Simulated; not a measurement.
Input deck for the program, then the block of the output on the nuclei.

The start is an entry of the Crystallography Open Database (COD).

```yaml
crystal:
  lattice:
    - [5.826, 0.0, 0.0]
    - [0.0, 5.826, 0.0]
    - [0.0, 0.0, 4.136]
  atoms:
    - { symbol: H, position: [0.0, 0.147, 0.147] }
    - { symbol: H, position: [0.353, 0.5, 0.147] }
    - { symbol: H, position: [0.0, 0.853, 0.147] }
    - { symbol: H, position: [0.647, 0.5, 0.147] }
    - { symbol: H, position: [0.5, 0.353, 0.853] }
    - { symbol: H, position: [0.853, 0.0, 0.853] }
    - { symbol: H, position: [0.5, 0.647, 0.853] }
    - { symbol: H, position: [0.147, 0.0, 0.853] }
    - { symbol: Br, position: [0.0, 0.5, 0.47] }
    - { symbol: Br, position: [0.5, 0.0, 0.53] }
    - { symbol: "N", position: [0.0, 0.0, 0.0] }
    - { symbol: "N", position: [0.5, 0.5, 0.0] }
kpoints:
  mp_grid: { grid: [5, 5, 7] }
scf:
  occupations: { method: fermi_dirac, width: 0.02 }
hamiltonian:
  xc: pbe
  pseudopotentials: { kind: paw }
output:
  forces: true
  stress: true
  populations: true
  efg:
    quadrupole_moments_barn: { H: 0.00285783, Br: 0.2579, "N": 0.02044 }
    contact_densities: true
  write_density: true
  write_potential: true
  elf: true
  volumetric_format: npy
relax:
  f_tol: 0.02
  max_steps: 60
```

```sh
dft run input.yaml --threads 1 --pin off --max-ram 2560MiB --backend cpu --events-out ev --progress --plain --runs-dir out
```

The run relaxes the ions first, and the block belongs to the relaxed positions.

Of the output, the block on the nuclei alone is shown; the set-up, the SCF iterations, energies, forces and stress are cut. One atom of each set with nearly equal values is shown.

```
--- PAW observables at the nuclei: V_zz in 10²¹ V/m², potentials from the cell's mean, atoms counted from 1 ---
  atom   1  H  V_zz =    +2.666624   η = 0.0031   by run symmetry: allowed   C_q = +0.1843 MHz
            electrostatic potential = -33.934226 V   contact ρ = 2.935153 e/Å³
  atom   9  Br V_zz =    -3.834162   η = 0.0000   by run symmetry: allowed   C_q = -23.9098 MHz
            electrostatic potential = -4903.560961 V   contact ρ = 293237.994597 e/Å³
  atom  11  N  V_zz =    -0.062518   η = 0.0000   by run symmetry: allowed   C_q = -0.0309 MHz
            electrostatic potential = -505.986605 V   contact ρ = 1411.167129 e/Å³
```

The lattice is static: at room temperature ammonium may turn and average the couplings of its hydrogen.

A run of the calculation behind this (12 atoms in its input) needed 24 s (wall time) on one thread of Arm Neoverse V1. The host was shared, so the time is rough. The program was a development build.
